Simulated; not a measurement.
**Ta2C: how well frozen cores do**

The same cell of Ta2C is computed with full-potential LAPW, frozen-core PAW and all-electron PAW on datasets made for the crystal, to set the results side by side.

Method: DFT PBE, scalar-relativistic.

## 1. Starting point

It takes space group P-3m1 (No. 164, trigonal). The conventional cell has a = 3.106 Å, b = 3.106 Å, c = 4.946 Å, α = 90.00°, β = 90.00°, γ = 120.00°. Around Ta (site symmetry 3m) lie 3 C at 2.18 Å. Around C (site symmetry -3m) lie 6 Ta at 2.18 Å.

Structure file:

```
Ta C
1.0
     3.10590    0.00000    0.00000
    -1.55295    2.68979    0.00000
     0.00000    0.00000    4.94640
Ta C
2 1
Direct
  0.33333 0.66667 0.25201
  0.66667 0.33333 0.74799
  0.00000 0.00000 0.00000
```

The structure is an experimental refinement, used without relaxation.

Atoms are numbered in the order of the input: Ta1, Ta2, C3.

## 2. Full-potential LAPW

Contents of input.yaml:

```yaml
crystal:
  lattice:
    - [3.1059007354, 0.0, 0.0]
    - [-1.5529503677, 2.6897889385, 0.0]
    - [0.0, 0.0, 4.9464]
  atoms:
    - { symbol: Ta, position: [0.3333333333, 0.6666666667, 0.25201] }
    - { symbol: Ta, position: [0.6666666667, 0.3333333333, 0.74799] }
    - { symbol: C, position: [0.0, 0.0, 0.0] }
kpoints:
  mp_grid: { grid: [15, 15, 8] }
  band_path:
    path:
      - [0.0, 0.0, 0.0]
      - [0.5, 0.0, 0.0]
      - [0.3333333333, 0.3333333333, 0.0]
      - [0.0, 0.0, 0.0]
      - [0.0, 0.0, 0.5]
      - [0.5, 0.0, 0.5]
      - [0.3333333333, 0.3333333333, 0.5]
      - [0.0, 0.0, 0.5]
      - [0.5, 0.0, 0.5]
    npoints: 8
scf:
  occupations: { method: fermi_dirac, width: 0.05 }
hamiltonian:
  xc: pbe
  pseudopotentials: { kind: all_electron, lapw: { basis_error: 0.001 } }
output:
  forces: true
  stress: true
  eigenvalues: true
  populations: true
  dos: { projected: true, de: 0.2, e_range: [-14, 8] }
```

The log of the run:

```text
Ta: projections on atomic orbitals take those of the free atom 1s2 2s2 2p6 3s2 3p6 3d10 4s2 4p6 4d10 4f14 5s2 5p6 5d3 6s2, of charge +0.00 (hamiltonian.pseudopotentials.projection_atoms)
C: projections on atomic orbitals take those of the free atom 1s2 2s2 2p2, of charge +0.00 (hamiltonian.pseudopotentials.projection_atoms)
LAPW: plane waves up to 9.493 Å⁻¹, error target 1.0e-3 eV per atom; small_component_spin mean_spin; C in spheres of 0.893 Å, 6 of its electrons in bands, Dirac shells []; Ta in spheres of 1.291 Å, 43 of its electrons in bands, Dirac shells []
Engine: dft
Pseudopotentials: kind: all_electron
Pseudopotential: Ta, LAPW, valence charge 43, Koelling and Harmon's equation, gaussian nucleus
Pseudopotential: C, LAPW, valence charge 6, Koelling and Harmon's equation, gaussian nucleus
Functional definition: PBE
  parameter kappa = 0.804
  parameter beta = 0.06672455060314922
  exchange = pbe_x(kappa = kappa, mu = beta*pi^2/3)
  correlation = pbe_c(beta = beta)
Crystal: 3 atoms, lattice volume = 41.323 Å³
Basis set: ecut = 343.3190986859212 eV, 603 PW (Γ), exchange–correlation at level 2
Bands: 56, of which v1, the nominal top of the filled ones, is band 46 counted from 1 (45 counted from 0)
Symmetry: 12 space group operations
Space group: P-3m1 (ITA 164), of the structure as read, at distance tolerance 3.5e-5 Å
k-points: 192 of 1800
Non-local potential: Ta, projectors of the file, none
Non-local potential: C, projectors of the file, none
Initial density: superposition of atomic densities (chi_scale 0.1, normalization cell, long waves kept (reshape's long-wave potential 0.05 eV rms))
Initial wavefunctions: plane waves of lowest kinetic energy (no species holds an atomic orbital)
Functional: x = pbe(κ = 0.804, μ = 0.2195149727645171), c = pbe(β = 0.06672455060314922)
iter 1 solved again at ethr=7.73e-3 eV; its pass at ethr=1.00e-1 eV (dr2=7.11e0 eV) is discarded
SCF iter   1: F=—  HF=-850179.246339 eV  |F-HF|=—  |Δ(HF+E_count)|=         —  Δρ=1.05e-1  dr2=7.11e0  ethr=7.73e-3  ⟨swp⟩=2.0  Hψ=65290  notcnv=0
preconditioner: auto → Kerker (q_TF=auto, 3.118 Å⁻¹)  [metal: Δε(μ)=0.016 eV  Ē_g=23.758 eV  σ=0.050 eV  W_gap=0.08  n_scr=22 (ndim 8)  ℏωp=42.4 eV  f_vac=0.000  D(μ)=0.61/eV (n_scr^D=2)]
SCF iter   2: F=—  HF=-850177.043183 eV  |F-HF|=—  |Δ(HF+E_count)|=    2.20e0  Δρ=3.38e-2  dr2=7.45e-1  ethr=7.73e-3  ⟨swp⟩=2.8  Hψ=33060  notcnv=0
SCF iter   3: F=—  HF=-850176.969305 eV  |F-HF|=—  |Δ(HF+E_count)|=         —  Δρ=2.38e-2  dr2=3.85e-1  ethr=8.10e-4  ⟨swp⟩=2.0  Hψ=32991  notcnv=0
the basis was enlarged: its passes take 560.5 KiB over the memory plan, 1 of 1 planned eigensolver slots
SCF iter   4: F=—  HF=-850176.944180 eV  |F-HF|=—  |Δ(HF+E_count)|=   2.51e-2  Δρ=9.92e-3  dr2=7.11e-2  ethr=4.19e-4  ⟨swp⟩=2.0  Hψ=31320  notcnv=0
iter 5 solved again at ethr=4.46e-6 eV; its pass at ethr=7.73e-5 eV (dr2=4.10e-3 eV) is discarded
SCF iter   5: F=—  HF=-850176.912473 eV  |F-HF|=—  |Δ(HF+E_count)|=   3.17e-2  Δρ=3.08e-3  dr2=4.10e-3  ethr=4.46e-6  ⟨swp⟩=2.0  Hψ=55358  notcnv=0
SCF iter   6: F=—  HF=-850176.913110 eV  |F-HF|=—  |Δ(HF+E_count)|=   6.38e-4  Δρ=1.11e-3  dr2=6.61e-4  ethr=4.46e-6  ⟨swp⟩=2.0  Hψ=31557  notcnv=0
SCF iter   7: F=—  HF=-850176.913073 eV  |F-HF|=—  |Δ(HF+E_count)|=   3.74e-5  Δρ=3.00e-4  dr2=5.45e-5  ethr=7.19e-7  ⟨swp⟩=2.0  Hψ=31559  notcnv=0
SCF iter   8: F=—  HF=-850176.913055 eV  |F-HF|=—  |Δ(HF+E_count)|=   1.85e-5  Δρ=7.87e-5  dr2=3.23e-6  ethr=5.92e-8  ⟨swp⟩=3.0  Hψ=32188  notcnv=0
SCF iter   9: F=—  HF=-850176.913053 eV  |F-HF|=—  |Δ(HF+E_count)|=   1.25e-6  Δρ=4.31e-5  dr2=7.43e-7  ethr=3.51e-9  ⟨swp⟩=2.0  Hψ=31560  notcnv=0
SCF iter  10: F=—  HF=-850176.913053 eV  |F-HF|=—  |Δ(HF+E_count)|=   6.08e-8  Δρ=2.11e-5  dr2=2.21e-7  ethr=8.08e-10  ⟨swp⟩=3.0  Hψ=32236  notcnv=0
SCF iter  11: F=-850176.913053 eV  HF=-850176.913053 eV  |F-HF|=2.10e-8  |Δ(HF+E_count)|=   4.20e-8  Δρ=5.37e-6  dr2=2.06e-8  ethr=2.40e-10  ⟨swp⟩=2.0  Hψ=31558  notcnv=0
SCF 1 converged in 11 iterations: F = -850176.913053 eV  dr2 = 2.06e-8
NSCF: frozen V_eff on 65 k-points
SCF converged after 11 iterations
Free energy (F): -850176.913053 eV
Harris-Foulkes:  -850176.913053 eV  (|F-HF|=2.10e-8)
Internal energy: -850176.907815 eV  (E = F + TS)
E sigma→0 (E₀):  -850176.910434 eV
Entropy (-TS):   -0.005238 eV (-1.746 meV/atom)
Fermi energy:    23.932079 eV
--- Per-component energies (eV) ---
  E_band       = -8700.829947
  E_kinetic    = 948907.927569
  E_xc         = -17395.036973
  E_electrostatic = -1781689.798412  (all electrons and nuclei)
  E_smearing   = -0.005238  (= −TS)
  E_closure    = 0.000000  (closes the sum)
  E_atoms      = -850146.371937  (free atoms, spherical and without spin; not in F)
  Σ components = -850176.913053   (vs F -850176.913053, Δ=0.00e0)
  Basis errors (estimates in eV, not in F): energy 3.8e-4 per atom: plane waves 3.4e-4 (1.9e-4 summed), levels above the bands 4.5e-105, relativity 5.9e-8, radial functions 3.5e-5, core shells 3.3e-7; eigenvalues (radial functions only) 8.2e-6; not estimated: angular momenta, meshes, grids; target (lapw.basis_error) 1.0e-3; muffin-tin radii C 0.893 Å, Ta 1.291 Å
--- Forces (eV/Å), atoms counted from 1 ---
  atom   1  Ta     0.00000000     0.00000000     0.24208015
  atom   2  Ta     0.00000000    -0.00000000    -0.24208015
  atom   3  C      0.00000000     0.00000000     0.00000000
  max |Σ_I F_I| component: 3.70e-17 eV/Å
--- Stress (GPa, compression-positive) ---
        4.174459       0.000000       0.000000
       -0.000000       4.174459       0.000000
        0.000000      -0.000000       3.670406
  P = ⅓ Tr σ = 4.0064 GPa (40.064 kbar)
--- Band table (eV; the first three rows and the last of 192) ---
  k-point 0: bands = ["-371.2324", "-371.2324", "-371.2324", "-371.2324", "-371.2184", "-371.2184", "-241.5822", "-192.7930", "-192.7930", "-192.7930", "-192.7930", "-192.7744", "-192.7744", "-192.7744", "-192.7744", "-192.7737", "-192.7737", "-43.9052", "-43.8379", "-10.8904", "-10.2122", "-10.2122", "-10.1014", "-10.1014", "-10.0189", "4.2930", "4.2985", "4.3175", "4.3175", "4.3185", "4.3302", "4.3302", "4.3385", "4.3385", "4.3447", "4.3479", "4.3502", "4.3593", "4.3593", "10.9350", "17.0970", "20.3236", "20.3236", "20.8736", "23.9209", "24.4434", "24.4434", "25.0674", "25.0674", "26.3103", "26.3103", "26.7906", "31.2936", "32.5562", "32.5562", "34.4934"]
  k-point 1: bands = ["-371.2324", "-371.2324", "-371.2324", "-371.2324", "-371.2184", "-371.2184", "-241.5822", "-192.7930", "-192.7930", "-192.7930", "-192.7930", "-192.7744", "-192.7744", "-192.7744", "-192.7744", "-192.7737", "-192.7737", "-43.9026", "-43.8405", "-10.8596", "-10.2080", "-10.2080", "-10.1056", "-10.1056", "-10.0541", "4.2926", "4.2980", "4.3160", "4.3160", "4.3199", "4.3285", "4.3285", "4.3410", "4.3410", "4.3441", "4.3480", "4.3501", "4.3602", "4.3602", "10.9991", "16.9816", "20.2844", "20.2844", "20.9776", "23.7400", "24.2956", "24.2956", "25.2244", "25.2244", "26.5550", "26.5550", "27.0298", "30.7752", "32.1664", "32.1664", "35.1038"]
  k-point 2: bands = ["-371.2324", "-371.2324", "-371.2324", "-371.2324", "-371.2184", "-371.2184", "-241.5822", "-192.7930", "-192.7930", "-192.7930", "-192.7930", "-192.7744", "-192.7744", "-192.7744", "-192.7744", "-192.7737", "-192.7737", "-43.8954", "-43.8478", "-10.7710", "-10.1962", "-10.1962", "-10.1531", "-10.1176", "-10.1176", "4.2921", "4.2966", "4.3136", "4.3136", "4.3236", "4.3242", "4.3242", "4.3421", "4.3468", "4.3468", "4.3483", "4.3498", "4.3614", "4.3614", "11.1619", "16.7002", "20.1964", "20.1964", "21.2701", "23.3188", "23.9940", "23.9940", "25.7212", "25.7212", "27.0276", "27.0276", "27.5498", "29.9329", "31.2549", "31.2549", "35.5397"]
  k-point 191: bands = ["-371.2324", "-371.2324", "-371.2324", "-371.2324", "-371.2184", "-371.2184", "-241.5822", "-192.7930", "-192.7930", "-192.7930", "-192.7930", "-192.7744", "-192.7744", "-192.7744", "-192.7744", "-192.7737", "-192.7737", "-43.8308", "-43.8308", "-10.7177", "-10.7177", "-10.6035", "-10.5620", "-10.1748", "-10.1748", "4.3089", "4.3089", "4.3220", "4.3300", "4.3300", "4.3323", "4.3327", "4.3339", "4.3339", "4.3374", "4.3377", "4.3377", "4.3538", "4.3538", "12.8835", "18.2000", "18.2000", "19.7866", "22.4040", "22.7869", "22.7869", "25.2006", "26.2998", "26.2998", "29.0368", "29.0368", "31.3730", "31.6359", "31.6359", "31.9336", "36.6901"]
--- Löwdin populations: 3 sites ---
  site symbol       q [e]
     0     Ta     72.5453
     1     Ta     72.5453
     2      C      6.7319
  spilling = 0.001169 (of n_electrons = 152.000000)
```

Wall time 88 s (1 thread, shared host).

In short: pressure 4.01 GPa; no gap; largest force 0.242 eV/Å.

Levels at the path's labelled points, in eV from the Fermi level:

```csv
point,band 43,band 44,band 45,band 46,band 47,band 48,band 49
Γ,-3.61,-3.06,-0.01,0.51,0.51,1.14,1.14
M,-4.01,-3.70,-1.81,-0.29,3.29,3.43,4.62
K,-3.87,-2.52,-1.79,-1.79,2.56,2.56,3.66
Γ,-3.61,-3.06,-0.01,0.51,0.51,1.14,1.14
A,-3.85,-1.79,-1.60,-0.26,-0.26,2.93,2.93
L,-3.59,-2.52,-1.19,-1.01,1.54,1.56,4.29
H,-4.15,-1.53,-1.15,-1.15,1.27,2.37,2.37
A,-3.85,-1.79,-1.60,-0.26,-0.26,2.93,2.93
L,-3.59,-2.52,-1.19,-1.01,1.54,1.56,4.29
```

States per cell, counted by energy window (eV from the Fermi level, on a grid of 0.20 eV):

```csv
from,to,total,Ta 5d,C 2p,Ta 6s
-10,-9,0.00,0.00,0.00,0.00
-9,-8,0.00,0.00,0.00,0.00
-8,-7,0.05,0.01,0.02,0.02
-7,-6,1.23,0.46,0.50,0.22
-6,-5,1.06,0.41,0.47,0.13
-5,-4,2.41,1.02,1.22,0.10
-4,-3,1.44,0.76,0.65,0.01
-3,-2,1.66,1.24,0.11,0.21
-2,-1,2.37,1.88,0.17,0.18
-1,0,1.71,1.35,0.12,0.12
0,1,0.96,0.88,0.05,0.01
1,2,1.35,1.21,0.10,0.01
2,3,2.17,1.84,0.22,0.04
3,4,2.59,2.18,0.28,0.04
4,5,2.31,1.94,0.21,0.08
```

## 3. Frozen-core PAW

Changes to input.yaml since step 2:

```diff
@@ -27,3 +27,3 @@
   xc: pbe
-  pseudopotentials: { kind: all_electron, lapw: { basis_error: 0.001 } }
+  pseudopotentials: { kind: paw }
 output:
@@ -32,3 +32,5 @@
   eigenvalues: true
+  efg: { contact_densities: true }
   populations: true
+  bader: true
   dos: { projected: true, de: 0.2, e_range: [-14, 8] }
```

The log of the run:

```text
Ta: output.efg is read without spin–orbit coupling, which moves field gradients at and beside such atoms by some per cent and up to a factor of two; PAW files take it under magnetization.noncollinear and magnetization.spin_orbit
[... 1 set-up line as earlier in the session ...]
Pseudopotentials: kind: paw
Pseudopotential: Ta, paw, valence charge 13, recommended cutoff 420 eV (normal)
Pseudopotential: C, paw, valence charge 4, recommended cutoff 420 eV (normal)
[... 5 set-up lines as earlier in the session ...]
Crystal: 3 atoms, lattice volume = 41.323 Å³
Basis set: ecut = 420 eV, 809 PW (Γ), exchange–correlation on 48×48×72 points (8 copies of the dense FFT grid, shifted against one another)
Bands: 19, of which v1, the nominal top of the filled ones, is band 15 counted from 1 (14 counted from 0)
[... 2 set-up lines as earlier in the session ...]
k-points: 192 of 1800
Non-local potential: Ta, projectors of the file, l = 0: 3, l = 1: 2, l = 2: 2, l = 3: 1
Non-local potential: C, projectors of the file, l = 0: 2, l = 1: 2, l = 2: 1
PAW form: soft (Blöchl's): semilocal exchange-correlation on the pseudo side does not see the compensation charge
PAW one-centre angular grid: Ta, 590 points (default); XC on 64 Gauss nodes
PAW one-centre angular grid: C, 110 points (default); XC on 64 Gauss nodes
Initial density: superposition of atomic densities (neutral atoms: chi_scale 0, normalization atom), corrected by the library's trained network
Initial wavefunctions: pseudopotential atomic-orbital guess
[... 1 set-up line as earlier in the session ...]
SCF iter   1: F=—  HF=-20117.298879 eV  |F-HF|=—  |Δ(HF+E_count)|=         —  Δρ=8.23e-3  dr2=2.84e-2  ethr=1.77e-3  ⟨swp⟩=5.7  Hψ=16918  notcnv=0
preconditioner: auto → Kerker (q_TF=auto, 2.586 Å⁻¹)  [metal: Δε(μ)=0.053 eV  Ē_g=7.203 eV  σ=0.050 eV  W_gap=0.24  n_scr=10 (ndim 8)  ℏωp=21.6 eV  f_vac=0.000  D(μ)=0.59/eV (n_scr^D=2)]
SCF iter   2: F=—  HF=-20117.292832 eV  |F-HF|=—  |Δ(HF+E_count)|=   6.05e-3  Δρ=3.75e-3  dr2=4.88e-3  ethr=9.46e-5  ⟨swp⟩=1.3  Hψ=5348  notcnv=0
SCF iter   3: F=—  HF=-20117.291937 eV  |F-HF|=—  |Δ(HF+E_count)|=   8.95e-4  Δρ=1.31e-3  dr2=7.49e-4  ethr=1.63e-5  ⟨swp⟩=2.1  Hψ=4137  notcnv=0
SCF iter   4: F=—  HF=-20117.291776 eV  |F-HF|=—  |Δ(HF+E_count)|=   1.62e-4  Δρ=1.51e-4  dr2=1.06e-5  ethr=2.50e-6  ⟨swp⟩=2.0  Hψ=4247  notcnv=0
SCF iter   5: F=—  HF=-20117.291774 eV  |F-HF|=—  |Δ(HF+E_count)|=   1.77e-6  Δρ=3.76e-5  dr2=5.13e-7  ethr=3.53e-8  ⟨swp⟩=2.0  Hψ=4895  notcnv=0
SCF iter   6: F=-20117.291774 eV  HF=-20117.291774 eV  |F-HF|=2.40e-9  |Δ(HF+E_count)|=   1.02e-7  Δρ=5.71e-6  dr2=1.10e-8  ethr=3.33e-10  ⟨swp⟩=5.8  Hψ=16209  notcnv=0
SCF 1 converged in 6 iterations: F = -20117.291774 eV  dr2 = 1.10e-8
NSCF: frozen V_eff on 65 k-points
SCF converged after 6 iterations
Free energy (F): -20117.291774 eV
Harris-Foulkes:  -20117.291774 eV  (|F-HF|=2.40e-9)
Internal energy: -20117.286549 eV  (E = F + TS)
E sigma→0 (E₀):  -20117.289161 eV
Entropy (-TS):   -0.005225 eV (-1.742 meV/atom)
Fermi energy:    18.512569 eV
--- Per-component energies (eV) ---
  E_band       = -191.101983
  E_kinetic    = 822.007265
  E_local      = -1188.814455  (includes V_loc(G=0)·N_el)
  E_nonlocal   = 54.907871
  E_hartree    = 411.715230
  E_xc         = -486.608256
  E_vxc        = -469.794951  (∫ρ·V_xc dr)
  E_paw        = -16892.413387  (= ΣΔE_a)
  E_vpaw       = -232.837165  (= ΣTr[D̂ρ^β])
  E_aug_tail   = 0.000281  (compensation charges beyond the density's cutoff)
  E_ewald      = -2838.081098
  E_smearing   = -0.005225  (= −TS)
  E_closure    = -0.000000  (closes the sum)
  Σ components = -20117.291774   (vs F -20117.291774, Δ=0.00e0)
--- Forces (eV/Å), atoms counted from 1 ---
  atom   1  Ta     0.00000000     0.00000000     0.24150186
  atom   2  Ta     0.00000000    -0.00000000    -0.24150186
  atom   3  C      0.00000000     0.00000000     0.00000000
  max |Σ_I F_I| component: 3.70e-17 eV/Å
--- Stress (GPa, compression-positive) ---
        4.175123       0.000000       0.000000
       -0.000000       4.175123      -0.000000
        0.000000      -0.000000       3.708813
  P = ⅓ Tr σ = 4.0197 GPa (40.197 kbar)
--- PAW observables at the nuclei: V_zz in 10²¹ V/m², potentials from the cell's mean, atoms counted from 1 ---
  atom   1  Ta V_zz =    -8.234465   η = 0.0000   by run symmetry: allowed
            electrostatic potential = -14500.091576 V   contact ρ = 8154494.488081 e/Å³
  atom   2  Ta V_zz =    -8.234465   η = 0.0000   by run symmetry: allowed
            electrostatic potential = -14500.091576 V   contact ρ = 8154494.488081 e/Å³
  atom   3  C  V_zz =    -0.002892   η = 0.0000   by run symmetry: allowed
            electrostatic potential = -430.100579 V   contact ρ = 868.963760 e/Å³
--- Band table (eV; the first three rows and the last of 192) ---
  k-point 0: bands = ["-49.3131", "-49.2458", "-16.2980", "-15.6207", "-15.6207", "-15.5106", "-15.5106", "-15.4263", "5.5049", "11.6725", "14.8955", "14.8955", "15.4459", "18.5028", "19.0252", "19.0252", "19.6511", "19.6511", "20.8921"]
  k-point 1: bands = ["-49.3106", "-49.2484", "-16.2671", "-15.6166", "-15.6166", "-15.5148", "-15.5148", "-15.4614", "5.5685", "11.5570", "14.8567", "14.8567", "15.5504", "18.3213", "18.8771", "18.8771", "19.8083", "19.8083", "21.1370"]
  k-point 2: bands = ["-49.3033", "-49.2557", "-16.1785", "-15.6048", "-15.6048", "-15.5604", "-15.5267", "-15.5267", "5.7305", "11.2756", "14.7692", "14.7692", "15.8440", "17.8990", "18.5753", "18.5753", "20.3054", "20.3054", "21.6098"]
  k-point 191: bands = ["-49.2387", "-49.2387", "-16.1264", "-16.1264", "-16.0128", "-15.9712", "-15.5821", "-15.5821", "7.4412", "12.7749", "12.7749", "14.3606", "16.9819", "17.3631", "17.3631", "19.7807", "20.8815", "20.8815", "23.6203"]
--- Löwdin populations: 3 sites ---
  site symbol       q [e]
     0     Ta     12.5193
     1     Ta     12.5193
     2      C      4.7677
  spilling = 0.006456 (of n_electrons = 30.000000)
--- Bader charges: 3 sites ---
  site symbol  charge [e]  shift [e]
     0     Ta      0.9623     0.0015
     1     Ta      0.9623     0.0015
     2      C     -1.9247     0.0031
  estimated error of the sums over rays = 5.0e-4 e
```

Wall time 28 s (1 thread, shared host).

In short: pressure 4.02 GPa; no gap; largest force 0.242 eV/Å; Vzz Ta1 -8.23 (η = 0.00), C3 0 (by symmetry or below 0.004) (10²¹ V/m²).

```csv
atom,Bader charge (e),basin volume (Å³)
Ta1,+0.96,15.26
C3,-1.92,10.79
```

## 4. All-electron PAW on datasets made for the crystal

Changes to input.yaml since step 3:

```diff
@@ -27,3 +27,3 @@
   xc: pbe
-  pseudopotentials: { kind: paw }
+  pseudopotentials: { kind: all_electron, datasets: crystal }
 output:
@@ -33,4 +33 @@
   efg: { contact_densities: true }
-  populations: true
-  bader: true
-  dos: { projected: true, de: 0.2, e_range: [-14, 8] }
```

The log of the run, cut to the lines that bear on the results:

```text
[...]
band count auto-derived: 39 (N_el = 58.0; filled up to band 29; 35 by the electrons, moments and atoms)
Ta: output.efg is read without spin–orbit coupling, which moves field gradients at and beside such atoms by some per cent and up to a factor of two; PAW files take it under magnetization.noncollinear and magnetization.spin_orbit
[...]
[... 1 set-up line as earlier in the session ...]
Pseudopotential: Ta, paw, valence charge 27, recommended cutoff 460 eV (normal), Koelling and Harmon's equation, gaussian nucleus
Pseudopotential: C, paw, valence charge 4, recommended cutoff 460 eV (normal), Koelling and Harmon's equation, gaussian nucleus
[... 1 set-up line as earlier in the session ...]
[...]
Crystal: 3 atoms, lattice volume = 41.323 Å³
Basis set: ecut = 460 eV, 941 PW (Γ), exchange–correlation on 48×48×72 points (8 copies of the dense FFT grid, shifted against one another)
[...]
  atom   1  Ta     0.00000000     0.00000000     0.24239485
  atom   2  Ta     0.00000000    -0.00000000    -0.24239485
  atom   3  C      0.00000000     0.00000000     0.00000000
[...]
--- Stress (GPa, compression-positive) ---
        4.172528       0.000000       0.000000
        0.000000       4.172528      -0.000000
        0.000000       0.000000       3.668130
  P = ⅓ Tr σ = 4.0044 GPa (40.044 kbar)
--- PAW observables at the nuclei: V_zz in 10²¹ V/m², potentials from the cell's mean, atoms counted from 1 ---
  atom   1  Ta V_zz =    -8.024978   η = 0.0000   by run symmetry: allowed
            electrostatic potential = -14499.961247 V   contact ρ = 8150634.773114 e/Å³
  atom   2  Ta V_zz =    -8.024978   η = 0.0000   by run symmetry: allowed
            electrostatic potential = -14499.961247 V   contact ρ = 8150634.773114 e/Å³
  atom   3  C  V_zz =    -0.007868   η = 0.0000   by run symmetry: allowed
            electrostatic potential = -430.099058 V   contact ρ = 869.113392 e/Å³
--- Band table (eV; the first three rows and the last of 192) ---
[...]
```

Run time: 55 s. Hardware: 1 thread, shared host.

Result: pressure 4.00 GPa; no gap; largest force 0.242 eV/Å; Vzz Ta1 -8.02 (η = 0.00), C3 -0.01 (η = 0.00) (10²¹ V/m²).

```csv
atom,contact density (e/Å³)
Ta1,8150635
C3,869.1134
```

## 5. The methods compared

| method | pressure (GPa) | largest force (eV/Å) | Vzz Ta1 (10²¹ V/m²) | Vzz C3 (10²¹ V/m²) | SCF cycles, all passes |
| --- | --- | --- | --- | --- | --- |
| LAPW | 4.01 | 0.242 | – | – | 11 |
| PAW | 4.02 | 0.242 | -8.23 | 0.00 | 6 |
| crystal datasets | 4.00 | 0.242 | -8.02 | -0.01 | 10 |

## 6. Outcome

```
           quantity                                               value
           pressure      LAPW 4.01, PAW 4.02, crystal datasets 4.00 GPa
         gap (LAPW)                                                none
      largest force  LAPW 0.242, PAW 0.242, crystal datasets 0.242 eV/Å
Bader charges (PAW)                               Ta1 +0.96, C3 -1.92 e
```

In words: The pressure of 4.0 GPa pushes the cell to expand, with the atoms held in place. Bands cross the Fermi level: the crystal is a metal at this level. Within 0.3 eV of the Fermi level the largest projected share is Ta 5d (94 %). The projection holds only the free atom's occupied shells (Ta 6s, Ta 5d, C 2p in this range). The field gradient at Ta1, the largest by crystal datasets, is -8.23 by PAW and -8.02 by crystal datasets (10²¹ V/m²), within 5 %. Spin–orbit coupling is left out, which moves gradients at and beside heavy atoms by some per cent and at worst by a factor of two. In pressure, PAW differs from LAPW by +0.01 GPa. The forces differ by at most 1 meV/Å in a component, on a largest force of 0.242 eV/Å. The price, with the outputs that each input asks for: 88 s for LAPW against 28 s for PAW, about 3 to one. Spin-orbit coupling is left out, though the cell holds Ta; in elements this heavy it can shift bands and gaps by tenths of an eV.
